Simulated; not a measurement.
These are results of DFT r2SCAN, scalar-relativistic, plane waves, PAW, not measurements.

Structure of KHgAs:

```yaml
crystal:
  lattice:
    - [4.55800, 0.00000, 0.00000]
    - [-2.27900, 3.94734, 0.00000]
    - [0.00000, 0.00000, 9.94887]
  atoms:
    - { symbol: K, position: [0.00000, 0.00000, 0.00000] }
    - { symbol: K, position: [0.00000, 0.00000, 0.50000] }
    - { symbol: Hg, position: [0.33333, 0.66667, 0.75000] }
    - { symbol: Hg, position: [0.66667, 0.33333, 0.25000] }
    - { symbol: As, position: [0.33333, 0.66667, 0.25000] }
    - { symbol: As, position: [0.66667, 0.33333, 0.75000] }
```

Settings: cutoff 500 eV, Γ-centred mesh 9×9×4 on the computed 6-atom cell, Gaussian smearing of 0.10 eV; no spin polarisation.

Levels along Γ–M–K–Γ–A–L–H–A | L–M | H–K, in eV from the Fermi level, sorted by energy at each point. Points in fractions of the primitive reciprocal vectors: Γ (0.000 0.000 0.000), M (0.500 0.000 0.000), K (0.333 0.333 0.000), A (0.000 0.000 0.500), L (0.500 0.000 0.500), H (0.333 0.333 0.500).
```csv
point,"k (1/Å, with 2π)",band 42,band 43,band 44,band 45,band 46,band 47,band 48
Γ,0.000,-0.91,-0.09,-0.09,0.09,0.09,2.83,4.23
-,0.114,-1.44,-0.19,-0.04,0.46,0.50,2.90,4.28
-,0.227,-1.35,-0.46,-0.38,1.02,1.17,3.08,3.95
-,0.341,-1.22,-0.81,-0.79,1.39,1.60,3.27,3.33
-,0.455,-1.19,-1.16,-1.06,1.53,1.76,2.65,3.64
-,0.569,-1.51,-1.45,-0.92,1.49,1.84,2.12,3.31
-,0.682,-1.64,-1.28,-0.85,1.42,1.72,1.88,3.07
M,0.796,-1.71,-1.10,-0.86,1.40,1.57,1.89,2.99
-,0.862,-1.81,-1.09,-0.85,1.53,1.58,2.00,2.95
-,0.927,-2.05,-1.06,-0.83,1.62,1.90,2.27,2.86
-,0.993,-2.29,-1.02,-0.80,1.69,2.38,2.65,2.71
-,1.058,-2.52,-0.96,-0.77,1.77,2.54,2.90,3.06
-,1.124,-2.71,-0.90,-0.75,1.86,2.37,3.35,3.40
-,1.190,-2.84,-0.84,-0.75,1.96,2.20,3.63,3.63
K,1.255,-2.88,-0.78,-0.78,2.07,2.07,3.71,3.71
-,1.387,-2.73,-0.97,-0.72,1.94,2.34,3.45,3.56
-,1.518,-2.33,-1.33,-0.79,2.08,2.74,2.99,3.17
-,1.649,-1.79,-1.77,-0.95,2.46,2.46,2.68,3.24
-,1.780,-1.24,-1.16,-1.14,1.89,2.11,3.03,3.52
-,1.912,-1.31,-0.64,-0.56,1.27,1.42,3.16,3.75
-,2.043,-1.43,-0.23,-0.09,0.59,0.59,2.92,4.29
Γ,2.174,-0.91,-0.09,-0.09,0.09,0.09,2.83,4.23
-,2.220,-0.91,-0.09,-0.09,0.09,0.09,2.85,4.23
-,2.265,-0.90,-0.08,-0.08,0.08,0.08,2.90,4.26
-,2.310,-0.90,-0.07,-0.07,0.07,0.07,2.99,4.25
-,2.355,-0.89,-0.06,-0.06,0.06,0.06,3.10,4.10
-,2.400,-0.89,-0.04,-0.04,0.04,0.04,3.24,3.93
-,2.445,-0.88,-0.02,-0.02,0.02,0.02,3.40,3.75
A,2.490,-0.88,0.00,0.00,0.00,0.00,3.57,3.57
-,2.604,-1.43,-0.12,-0.12,0.50,0.50,3.54,3.54
-,2.717,-1.96,-0.42,-0.42,1.14,1.14,3.39,3.39
-,2.831,-1.82,-0.80,-0.80,1.54,1.54,3.08,3.08
-,2.945,-1.55,-1.17,-1.17,1.68,1.68,2.68,2.68
-,3.059,-1.48,-1.26,-1.26,1.68,1.68,2.30,2.30
-,3.172,-1.68,-1.03,-1.03,1.65,1.65,1.99,1.99
L,3.286,-1.75,-0.93,-0.93,1.64,1.64,1.87,1.87
-,3.352,-1.84,-0.92,-0.92,1.76,1.76,1.87,1.87
-,3.417,-2.07,-0.90,-0.90,1.86,1.86,2.10,2.10
-,3.483,-2.35,-0.86,-0.86,1.85,1.85,2.55,2.55
-,3.549,-2.63,-0.82,-0.82,1.84,1.84,3.05,3.05
-,3.614,-2.86,-0.77,-0.77,1.83,1.83,3.50,3.50
-,3.680,-3.01,-0.74,-0.74,1.81,1.81,3.82,3.82
H,3.745,-3.06,-0.72,-0.72,1.80,1.80,3.92,3.92
-,3.877,-2.89,-0.80,-0.80,1.86,1.86,3.66,3.66
-,4.008,-2.45,-1.03,-1.03,2.09,2.09,3.19,3.19
-,4.139,-1.87,-1.34,-1.34,2.47,2.47,2.65,2.65
-,4.271,-1.72,-1.19,-1.19,2.05,2.05,2.93,2.93
-,4.402,-1.95,-0.60,-0.60,1.39,1.39,3.33,3.33
-,4.533,-1.55,-0.16,-0.16,0.61,0.61,3.53,3.53
A,4.665,-0.88,0.00,0.00,0.00,0.00,3.57,3.57
L,4.665,-1.75,-0.93,-0.93,1.64,1.64,1.87,1.87
-,4.710,-1.74,-0.96,-0.90,1.58,1.70,1.76,2.01
-,4.755,-1.73,-1.00,-0.88,1.53,1.67,1.75,2.18
-,4.800,-1.72,-1.03,-0.87,1.48,1.62,1.80,2.38
-,4.845,-1.72,-1.06,-0.86,1.45,1.59,1.84,2.58
-,4.890,-1.71,-1.08,-0.86,1.42,1.58,1.87,2.77
-,4.935,-1.71,-1.09,-0.86,1.40,1.57,1.89,2.93
M,4.980,-1.71,-1.10,-0.86,1.40,1.57,1.89,2.99
H,4.980,-3.06,-0.72,-0.72,1.80,1.80,3.92,3.92
-,5.025,-3.02,-0.73,-0.73,1.81,1.81,3.91,3.91
-,5.071,-2.98,-0.73,-0.73,1.84,1.84,3.89,3.89
-,5.116,-2.95,-0.74,-0.74,1.90,1.90,3.85,3.85
-,5.161,-2.92,-0.76,-0.76,1.96,1.96,3.80,3.80
-,5.206,-2.90,-0.77,-0.77,2.01,2.01,3.76,3.76
-,5.251,-2.88,-0.78,-0.78,2.05,2.05,3.72,3.72
K,5.296,-2.88,-0.78,-0.78,2.07,2.07,3.71,3.71
```

Spin-orbit coupling is left out, which matters for the bands of heavy elements.

Cost: 1 run of about 6.1 core-minutes, on Arm Neoverse N1 (shared hosts).